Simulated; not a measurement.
A run of the program is set up as follows.

File run.py:

```python
import json

import ase.io
import numpy as np

import dft as az

atoms = ase.io.read("NbRu.cif")
atoms.info.pop("occupancy", None)

calculation = (
    az.Crystal.from_ase(atoms)
    .calculation()
    .kpoints(8, 8, 8)
    .functional("r2scan", dispersion="d3bj")
    .pseudopotentials(kind="paw")
    .occupations(method="methfessel_paxton", width=0.15)
    .relax(force_tolerance=0.01, max_steps=40, cell=True, stress_tolerance=0.05)
    .density()
    .potential()
    .output_files(volumetric_format="npy")
    .electron_localization_function()
    .forces()
    .stress()
)
outcome = calculation.run(threads=2, events_out="events.jsonl")

report = outcome.report
for line in open("events.jsonl"):
    event = json.loads(line)
    if event["event"] == "scf_iter":
        d = event["data"]
        print(f"SCF {d['iter']:3d}  HF = {d['harris_foulkes_ev']:.6f} eV  dr2 = {d['dr2_ev']:.2e} eV")
    elif event["event"] in ("relax_step", "md_step"):
        d = event["data"]
        print(f"{event['event']} {d['step']:3d}  E = {d['lagrangian_ev']:.6f} eV")
np.set_printoptions(precision=5, suppress=True, linewidth=110)
print("converged:", report["converged"], "after", report["n_iterations"], "iterations")
print(f"free energy {report['free_energy_ev']:.6f} eV, Fermi level {report['fermi_energy_ev']:.4f} eV")
for key in ("band_edges_ev", "magnetization_mub", "site_moments_mub", "site_moments_nc_mub", "forces_ev_ang",
                "stress_gpa", "kpoints_frac", "eigenvalues_ev"):
    if report.get(key) is not None:
        print(key, np.array(report[key]), sep="\n")
```

NbRu.cif

```cif
data_NbRu
_cell_length_a 3.18400000
_cell_length_b 3.18400000
_cell_length_c 3.18400000
_cell_angle_alpha 90.00000000
_cell_angle_beta 90.00000000
_cell_angle_gamma 90.00000000
_space_group_name_H-M_alt 'Pm-3m'
_space_group_name_Hall '-P 4 2 3'
_space_group_IT_number 221
loop_
_space_group_symop_operation_xyz
'x,y,z'
'-x,-y,-z'
'-y,x,z'
'y,-x,-z'
'-x,-y,z'
'x,y,-z'
'y,-x,z'
'-y,x,-z'
'x,-y,-z'
'-x,y,z'
'-y,-x,-z'
'y,x,z'
'-x,y,-z'
'x,-y,z'
'y,x,-z'
'-y,-x,z'
'z,x,y'
'-z,-x,-y'
'z,-y,x'
'-z,y,-x'
'z,-x,-y'
'-z,x,y'
'z,y,-x'
'-z,-y,x'
'-z,x,-y'
'z,-x,y'
'-z,-y,-x'
'z,y,x'
'-z,-x,y'
'z,x,-y'
'-z,y,x'
'z,-y,-x'
'y,z,x'
'-y,-z,-x'
'x,z,-y'
'-x,-z,y'
'-y,z,-x'
'y,-z,x'
'-x,z,y'
'x,-z,-y'
'-y,-z,x'
'y,z,-x'
'-x,-z,-y'
'x,z,y'
'y,-z,-x'
'-y,z,x'
'x,-z,y'
'-x,z,-y'
loop_
_atom_site_label
_atom_site_type_symbol
_atom_site_symmetry_multiplicity
_atom_site_Wyckoff_symbol
_atom_site_fract_x
_atom_site_fract_y
_atom_site_fract_z
_atom_site_occupancy
Ru1 Ru 1 b 0.5000000000 0.5000000000 0.5000000000 1
Nb1 Nb 1 a 0.0000000000 0.0000000000 0.0000000000 1
```

Potentials or basis: built-in PAW.

The run is started by

```sh
$ python run.py
```

(1) What does it give for the relaxed cell?

(2) Predict the space group after relaxing (to 0.05 Å).

Results:

(1) a = 3.146 Å, b = 3.146 Å, c = 3.146 Å, α = 90.00°, β = 90.00°, γ = 90.00°.

(2) Pm-3m (No. 221).

Caveat: the dispersion damping was fitted for another functional or another form of the correction.

Run time: the r2SCAN+D3(BJ) cell relaxation behind this (2 atoms in its input) took 9.3 s (wall time) on 2 threads of Arm Neoverse V1. The host was shared, so the time is rough. The program was a development build.
